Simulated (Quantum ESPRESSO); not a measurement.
LaP under changes of volume

One of the cells (27.339 Å³/atom); the others are scaled copies at fixed shape and fractional positions:

```
La P
1.0
     0.00000    3.01250    3.01250
     3.01250    0.00000    3.01250
     3.01250    3.01250    0.00000
La P
1 1
Direct
  0.00000 0.00000 0.00000
  0.50000 0.50000 0.50000
```

```yaml
Program: Quantum ESPRESSO 7.5
Functional: PBEsol
Potentials_or_basis: GBRV 1.5 PBEsol
Cutoff: 612 eV
Density_cutoff: 4898 eV
k_mesh: 8 × 8 × 8
Occupations: fermi-dirac, width 0.05 eV
Spin: no spin polarisation
```

```csv
volume (Å³/atom),energy over the lowest point (meV/atom),pressure (GPa)
25.699,9.87,3.2
26.245,2.03,1.4
26.792,0.00,-0.2
27.339,3.24,-1.7
27.886,11.28,-3.0
28.432,?,?
28.979,40.11,-5.4
```

Question: What does the run at 28.432 Å³/atom give?

Answer: Energy over the lowest point 23.70 meV/atom; pressure -4.3 GPa.

Worked out: A Birch-Murnaghan fit of order 3 (a polynomial in V^(-2/3)) to the other rows has its minimum at 26.72 Å³/atom with B0 = V·E''(V) = 76 GPa and B' = 3.6. It gives 23.69 meV/atom at 28.432 Å³/atom, against the run's 23.70, and -dE/dV = -4.2 GPa, against -4.3.

Energies are extrapolated to zero smearing.

Time and hardware: 7 timed runs behind this (PBEsol single point; inputs of 2 atoms) took 18 to 25 s of wall time each (median 21 s), on 2 MPI ranks of Intel Xeon 6975P-C (Granite Rapids). Launch command: `OMP_NUM_THREADS=1 mpirun -n 2 pw.x -nk 2 -in pw.in > pw.out`. The hosts were shared with other jobs, which can slow a run.
